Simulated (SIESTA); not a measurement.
# GaP (P6_3mc) in SIESTA: notebook, part 2 of 2

SIESTA 5.4.2. The steps go on from the part before.

## Step 4: Single point, LDA, 19.83 Å³/atom

GaP.fdf

```
SystemName                      GaP
SystemLabel                     GaP
NumberOfSpecies                 2
NumberOfAtoms                   4
%block ChemicalSpeciesLabel
  1  31 Ga
  2  15 P
%endblock ChemicalSpeciesLabel

LatticeConstant                 1.0 Ang
%block LatticeVectors
     3.8159347595     0.0000000000     0.0000000000
    -1.9079673797     3.3046964409     0.0000000000
     0.0000000000     0.0000000000     6.2904285451
%endblock LatticeVectors
AtomicCoordinatesFormat         Fractional
%block AtomicCoordinatesAndAtomicSpecies
     0.3333333333     0.6666666667     0.0000544900  1  Ga
     0.6666666667     0.3333333333     0.5000544900  1  Ga
     0.3333333333     0.6666666667     0.3739455100  2  P
     0.6666666667     0.3333333333     0.8739455100  2  P
%endblock AtomicCoordinatesAndAtomicSpecies

%block kgrid.MonkhorstPack
    8   0   0  0.0
    0   8   0  0.0
    0   0   4  0.0
%endblock kgrid.MonkhorstPack
XC.Functional                   LDA
XC.Authors                      PW92
PAO.BasisSize                   DZP
PAO.EnergyShift                 0.003 Ry
Mesh.Cutoff                     800 Ry
OccupationFunction              FD
ElectronicTemperature           0.05 eV
MaxSCFIterations                120
SCF.MustConverge                false
SCF.Mixer.Method                Pulay
SCF.Mixer.Weight                0.25
SCF.Mixer.History               8
SCF.DM.Tolerance                5.0e-05
SCF.H.Tolerance                 1.0e-03 eV
WriteForces                     true
Charge.Mulliken                 end
%block PAO.Basis
  Ga 4
  n=4 0 2
    6.549 0.000
  n=4 1 2
    9.260 0.000
  n=3 2 2
    3.582 0.000
  n=4 2 1
    9.260
%endblock PAO.Basis
```

Run with:

```
$ siesta GaP.fdf > GaP.out 2>&1
```

It converged, with:

* Free energy: -4535.1703 eV
* Pressure: -0.6 GPa
* Largest force: 0.007 eV/Å
* Band gap on the k mesh: 1.25 eV, direct

Caveat: the basis of atomic orbitals isn't converged, which shifts pressures, moduli and gaps.

## Step 5: Single point, LDA, 20.24 Å³/atom

Changes to GaP.fdf since step 4:

```diff
@@ -11,5 +11,5 @@
 %block LatticeVectors
-     3.8159347595     0.0000000000     0.0000000000
-    -1.9079673797     3.3046964409     0.0000000000
-     0.0000000000     0.0000000000     6.2904285451
+     3.8417188846     0.0000000000     0.0000000000
+    -1.9208594423     3.3270261483     0.0000000000
+     0.0000000000     0.0000000000     6.3329327300
 %endblock LatticeVectors
```

Run with:

```
$ siesta < GaP.fdf > GaP.out 2>&1
```

Results (log left out):

| Quantity | Value |
| --- | --- |
| Free energy | -4535.1560 eV |
| Pressure | -2.2 GPa |
| Band gap on the k mesh | 1.20 eV, direct |

Caveat: the basis of atomic orbitals isn't converged, which shifts pressures, moduli and gaps.

## Step 6: Single point, LDA, 20.64 Å³/atom

Changes to GaP.fdf since step 5:

```diff
@@ -11,5 +11,5 @@
 %block LatticeVectors
-     3.8417188846     0.0000000000     0.0000000000
-    -1.9208594423     3.3270261483     0.0000000000
-     0.0000000000     0.0000000000     6.3329327300
+     3.8671614730     0.0000000000     0.0000000000
+    -1.9335807365     3.3490600762     0.0000000000
+     0.0000000000     0.0000000000     6.3748739041
 %endblock LatticeVectors
```

Potentials or basis: PseudoDojo 0.4 standard (LDA files), DZP (energy shift 0.003 Ry; two zetas on semicore shells).

Run with:

```
$ siesta GaP.fdf > GaP.out 2>&1
```

Results (log left out):

| Property | Result |
| --- | --- |
| Free energy | -4535.1256 eV |
| Pressure | -3.7 GPa |
| Largest force | 0.006 eV/Å |
| Band gap on the k mesh | 1.15 eV, direct |

Caveat: the basis of atomic orbitals isn't converged, which shifts pressures, moduli and gaps.

## Step 7: Single point, LDA, 21.05 Å³/atom

Changes to GaP.fdf since step 6:

```diff
@@ -11,5 +11,5 @@
 %block LatticeVectors
-     3.8671614730     0.0000000000     0.0000000000
-    -1.9335807365     3.3490600762     0.0000000000
-     0.0000000000     0.0000000000     6.3748739041
+     3.8922736148     0.0000000000     0.0000000000
+    -1.9461368074     3.3708078289     0.0000000000
+     0.0000000000     0.0000000000     6.4162703492
 %endblock LatticeVectors
```

Run with:

```
$ siesta < GaP.fdf > GaP.out 2>&1
```

It converged, with:

```yaml
Free_energy: -4535.0807 eV
Pressure: -5.1 GPa
Largest_force: 0.013 eV/Å
Band_gap_on_the_k_mesh: 1.10 eV, direct
```

Caveat: the basis of atomic orbitals isn't converged, which shifts pressures, moduli and gaps.

## Step 8: Single point, LDA, 21.45 Å³/atom

Changes to GaP.fdf since step 7:

```diff
@@ -11,5 +11,5 @@
 %block LatticeVectors
-     3.8922736148     0.0000000000     0.0000000000
-    -1.9461368074     3.3708078289     0.0000000000
-     0.0000000000     0.0000000000     6.4162703492
+     3.9170658349     0.0000000000     0.0000000000
+    -1.9585329174     3.3922785213     0.0000000000
+     0.0000000000     0.0000000000     6.4571394150
 %endblock LatticeVectors
```

Run with:

```
$ siesta GaP.fdf > GaP.out 2>&1
```

It converged, with:

- Free energy: -4535.0230 eV
- Pressure: -6.3 GPa
- Largest force: 0.018 eV/Å
- Band gap on the k mesh: 1.05 eV, direct

Caveat: the basis of atomic orbitals isn't converged, which shifts pressures, moduli and gaps.

## Step 9: Equation of state, LDA

Potentials or basis: PseudoDojo 0.4 standard (LDA files), DZP (energy shift 0.003 Ry; two zetas on semicore shells).

No new run: the results of the series are fitted here.

What came out:

* Equilibrium volume: 19.70 Å³/atom
* Bulk modulus at fixed shape and positions: 89 GPa
* Pressure derivative of the bulk modulus: 4.3

Energy against volume, from the lowest point:
```csv
volume (Å³/atom),energy (meV/atom)
19.022,6.79
19.427,0.89
19.831,0.00
20.236,3.58
20.641,11.18
21.046,22.39
21.450,36.84
```

Caveat: the cell was scaled at fixed shape and fractional positions, which overstates the stiffness of a crystal with free parameters, most of all of layers and chains; the basis of atomic orbitals isn't converged, which shifts pressures, moduli and gaps.

## Step 10: For comparison

An earlier run on the cell as given: functional PBEsol; potentials or basis PseudoDojo 0.4 standard (PBEsol files); basis DZP (energy shift 0.003 Ry; two zetas on semicore shells); grid cutoff 800 Ry; energy shift 0.003 Ry; k mesh 8 × 8 × 4; occupations fermi-dirac, width 0.05 eV; no spin polarisation.

- Pressure: 0.1 GPa
- Largest force: 0.007 eV/Å
- Band gap on the k mesh: 1.28 eV, direct
- Hirshfeld charges: Ga +0.15; P -0.15 e
- Voronoi charges: Ga +0.17; P -0.17 e
